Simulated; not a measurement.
**A single-point run on AlBW**

One self-consistent run on AlBW (a database entry, slightly rescaled), nothing relaxed, to see whether it is a metal or has a gap, how the charge is shared and how far the cell is from equilibrium.

All numbers below are computed with an electronic-structure code (DFT, PBE, no spin polarisation, plane waves, PAW).

### 1 The system as given

Symmetry: Cmcm, No. 63, orthorhombic system. Conventional cell: a = 3.193 Å, b = 13.868 Å, c = 3.093 Å, α = 90.00°, β = 90.00°, γ = 90.00°. W (site symmetry m2m) has 6 B at 2.35 to 2.36 Å and 4 Al at 2.69 Å as nearest neighbours. Around Al (site symmetry m2m) lie 1 B at 2.27 Å. B (site symmetry m2m) is surrounded by 2 B at 1.83 Å and 1 Al at 2.27 Å and 6 W at 2.35 to 2.36 Å.

Its coordinates follow in the input file.

The run starts from a saved solution of this cell (checkpoint.read), perhaps found on another mesh.

### 2 Self-consistent run

Contents of input.yaml:

```yaml
crystal:
  lattice:
    - [3.192783, 0.0, 0.0]
    - [1.596392, -6.933803, 0.0]
    - [0.0, 0.0, -3.093458]
  atoms:
    - { symbol: W, position: [0.91002, 0.17996, 0.75] }
    - { symbol: W, position: [0.08998, 0.82004, 0.25] }
    - { symbol: Al, position: [0.30058, 0.39884, 0.25] }
    - { symbol: Al, position: [0.69942, 0.60116, 0.75] }
    - { symbol: B, position: [0.4645, 0.071, 0.25] }
    - { symbol: B, position: [0.5355, 0.929, 0.75] }
  symmetry: { tolerance: 0.0003 }
kpoints:
  mp_grid: { grid: [8, 8, 8], shift: [0, 0, 0] }
  band_path:
    path:
      - [0.0, 0.0, 0.0]
      - [0.0, -0.5, 0.0]
      - [0.47349634, -0.26325183, 0.0]
      - [0.52650366, 0.26325183, 0.0]
      - [0.0, 0.0, 0.0]
      - [0.0, 0.0, -0.5]
      - [0.52650366, 0.26325183, -0.5]
      - [0.47349634, -0.26325183, -0.5]
      - [0.0, -0.5, -0.5]
      - [0.0, -0.5, 0.0]
      - [0.0, 0.0, 0.0]
    npoints: 6
magnetization:
  spin_polarized: false
scf:
  occupations: { method: fermi_dirac }
  lower_state_search: "off"
  max_iter: 200
hamiltonian:
  pseudopotentials: { kind: paw }
  xc: pbe
basis:
  ecutwfc: 420
  fft_grid_basis: typed
output:
  forces: true
  stress: true
  eigenvalues: true
  bader: true
  populations: true
  elf: true
  write_potential: true
  volumetric_format: npy
  dos:
    e_range: [-12, 8]
    de: 0.05
    projected: { site_lists: { Al: [Al], B: [B], W: [W] } }
checkpoint:
  read: saved_state
```

What does the calculation give? Wanted: largest force; pressure; character; Bader charges.

The runs gave:

| quantity | value |
| --- | --- |
| largest force | 0.304 eV/Å on B |
| pressure | 6.9 GPa |
| formation energy (elements from separate runs) | -0.29 eV/atom |
| character | metal |
| density of states, mean within 0.25 eV of the Fermi level | 0.87 per eV per cell |
| Bader charges | W -0.42, Al +1.36, B -0.93 e |

**Reading.** Bands cross the Fermi level: a metal; within 0.25 eV of the Fermi level the density of states averages 0.87 per eV per cell, mostly W d (70 %) and Al p (14 %). The atoms are not at rest: the largest force, 0.30 eV/Å, acts on B. By Bader's partition Al gives up most (+1.36 e) and B takes most (-0.93 e). Against the elements' reference phases (W bcc, Al fcc, alpha-rhombohedral (B12); separate runs with the same functional) the formation energy is -0.29 eV per atom, so it is bound against them, though other compounds may compete.

The run behind this (6 atoms in its input) took 78 s of wall time on one thread (processor not recorded). The program was a development build.
